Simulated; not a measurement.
How much do the gradients of RbV3O8 depend on the method?

Cell: a Materials Project structure (computed, not necessarily an observed phase), atoms as given.

Space group P2_1/m (No. 11); a = 5.0065, b = 8.4169, c = 7.9069 Å, β = 96.94°.

```csv
site,Wyckoff,site symmetry,x,y,z
Rb,2e,m,0.0630,0.2500,0.9357
V3,4f,1,0.4391,0.5541,0.6819
V7,2e,m,0.0744,0.2500,0.4259
O9,4f,1,0.1131,0.5997,0.7276
O13,4f,1,0.4315,0.5650,0.1709
O17,2e,m,0.1218,0.7500,0.4271
O19,2e,m,0.5826,0.7500,0.7522
O21,4f,1,0.6829,0.9123,0.5052
```

One atom of each set is listed.

First run. All values are calculated (DFT, PBE, plane waves and PAW, scalar-relativistic, 420 eV cutoff, Γ-centred 4×3×3 k-points, Fermi–Dirac smearing 0.02 eV), not measured.

```csv
site,V_zz (10²¹ V/m²),η
Rb,-4.51,0.59
V3,-1.73,0.83
V7,1.74,0.33
O9,2.78,0.95
O13,1.23,0.43
O17,-3.53,0.30
O19,3.51,0.57
O21,-4.12,0.69
```

Second run. The same atoms and settings, except that the functional is r2SCAN and the cutoff is 500 eV.

Problem. What does the second run give?

Solution. 

| site | V_zz | η | change of V_zz |
| --- | --- | --- | --- |
| Rb | -4.78 | 0.59 | -0.27 |
| V3 | -1.77 | 0.90 | -0.04 |
| V7 | 1.83 | 0.38 | +0.09 |
| O9 | 2.97 | 0.73 | +0.19 |
| O13 | -1.10 | 0.91 | – |
| O17 | -3.08 | 0.35 | +0.45 |
| O19 | 3.85 | 0.47 | +0.34 |
| O21 | -4.36 | 0.67 | -0.24 |

The largest change of V_zz along a kept axis is on O17, from -3.53 to -3.08. In per cent, |V_zz| changes by +6 on Rb, +3 to +5 on V, -12 to +10 on O (all sites that start above 0.5, bar those whose gradient vanishes or changes sign or whose main axis turns by over 40°). Where |V_zz| stays above 0.1 and the axes keep their order, η moves most on O9, from 0.95 to 0.73. On O13 the largest principal value lies along another axis in the second run, so the two V_zz can't be compared directly.

Without spin–orbit coupling (the program notes it for Rb) the gradients can shift by some per cent, and by up to a factor of two, as the program warns.
For the first run: The largest force is 0.5 eV/Å, so the atoms aren't at the calculated equilibrium and relaxing them would move these values.
For the second run: The largest force is 1.0 eV/Å, so the atoms aren't at the calculated equilibrium and relaxing them would move these values.

Of two timed runs behind this (inputs of 24 atoms), the shorter took 82 s of wall time and the longer 2.2 min, on one thread of Arm Neoverse V1. Launch command: `dft run input.yaml --threads 1 --pin off --max-ram 2560MiB --backend cpu --events-out ev --progress --plain --runs-dir out`. The hosts were shared, and the program was a development build.
